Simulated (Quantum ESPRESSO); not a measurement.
Runs of Quantum ESPRESSO 7.5 on TaSe2. It takes space group P6_3/mmc (No. 194, hexagonal). The conventional cell has a = 3.430 Å, b = 3.430 Å, c = 12.710 Å, α = 90.00°, β = 90.00°, γ = 120.00°. Ta (site symmetry -6m2) is surrounded by 6 Se at 2.60 Å. Se (site symmetry 3m) is surrounded by 3 Ta at 2.60 Å. 

| spin | fixed moment (μB) | moments locked | magnetic state asked for | gap on the mesh (eV) | moment (μB) | largest force (eV/Å) |
| --- | --- | --- | --- | --- | --- | --- |
| collinear, zero start | 0.0 | total | nm_spin | - | 0.00 | 0.11 |
| collinear, antiferromagnetic start | - | none | afm | none | 0.00 | 0.21 |
| collinear, ferromagnetic start | - | none | fm | none | (a) | 0.21 |
| off | - | none | nm | none | - | 0.11 |
| collinear, ferrimagnetic start | - | none | ferri | none | 0.00 | 0.23 |

Alike in all rows: task single point; level PBE+U; potentials or basis GBRV 1.5 PBE; Ta d U = 2 eV; cell as given; k mesh 5 × 5 × 2; cutoff (eV) 762; smearing gaussian 0.05 eV; the mesh is coarse, so values aren't converged.

Q: Estimate the missing entries.

A: (a) 1.79.

Caveats: all runs use coarse meshes; the total moment is fixed, so each spin has its own Fermi level (some runs); U without spin polarisation on a metal has little footing (some runs).

A k mesh can miss the band edges, and the runs leave out spin-orbit coupling on Se, Ta.

A gap of «none» marks a metal or a gap under the smearing width.

Run times: 5 timed runs behind this (PBE+U single point; inputs of 6 atoms) took 86 s to 3.8 min of wall time each (median 3 min), on 2 MPI ranks of Intel Xeon Platinum 8488C (Sapphire Rapids). Launch command: `OMP_NUM_THREADS=1 mpirun -n 2 pw.x -nk 2 -in pw.in > pw.out`. The hosts were shared, so the times are rough.
